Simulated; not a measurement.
## Energy, volume and coordination in TmMg

Level of theory: DFT PBE, scalar-relativistic, plane waves, PAW, and for the lanthanide a 4f-in-core norm-conserving potential. All cells share a 690 eV cutoff and Γ-centred k meshes spaced at most about 0.3 Å⁻¹ (about 0.25 or finer for metals, 2π included). No spin polarisation.

Temperature and zero-point effects are left out. Rows are sorted by volume; energies count from the lowest form computed. Coordination counts all near atoms (those within 1.25 times the shortest distance at each site; a plus sign parts nearer from farther groups).

| row | form | source | atoms | coordination | V (Å³/atom) | gap on mesh (eV) | ΔE (meV/atom) |
| --- | --- | --- | --- | --- | --- | --- | --- |
| 1 | caesium chloride type, Pm-3m | COD | 2 | Tm 8+6, Mg 8+6 | 26.1 | 0 | 0 |
| 2 | NaTl (B32) type, Fd-3m | invented | 4 | Tm 8+6, Mg 8+6 | 26.6 | 0 | 131 |
| 3 | P-3m1 | invented | 4 | Tm 12, Mg 12 | 26.9 | 0 | 95 |
| 4 | P-6m2 | invented | 2 | Tm 12, Mg 12 | 26.9 | 0 | 140 |
| 5 | CuPt (L1_1) type, R-3m | invented | 2 | Tm 12, Mg 12 | 27.3 | 0 | 89 |
| 6 | P6_3/mmc | invented | 4 | Tm 12, Mg 12 | 27.3 | 0 | ? |

The cell of row 6:

```
CELL_PARAMETERS angstrom
3.44908 0.00000 0.00000
-1.72454 2.98699 0.00000
0.00000 0.00000 10.60574
ATOMIC_POSITIONS crystal
Tm 0.66667 0.33333 0.25000
Tm 0.33333 0.66667 0.75000
Mg 0.00000 0.00000 0.50000
Mg 0.00000 0.00000 0.00000
```

Q: How far above the lowest form does the open row lie?

A: 85 meV/atom, which puts it above row 1 and level, within the accuracy, with row 5. Counting all near atoms, row 6 has Tm 12, Mg 12 and the lowest form (row 1) has Tm 8+6, Mg 8+6.

The lowest form is a structure that the Crystallography Open Database (COD) lists.

For metals, differences of a few meV/atom aren't resolved. Cells relaxed within their symmetry can be saddle points. Some structure types and database cells were kept out of the candidates from the start, so a known form may be missing.

The lanthanide is trivalent by construction, without f bands, f moments or other valences.
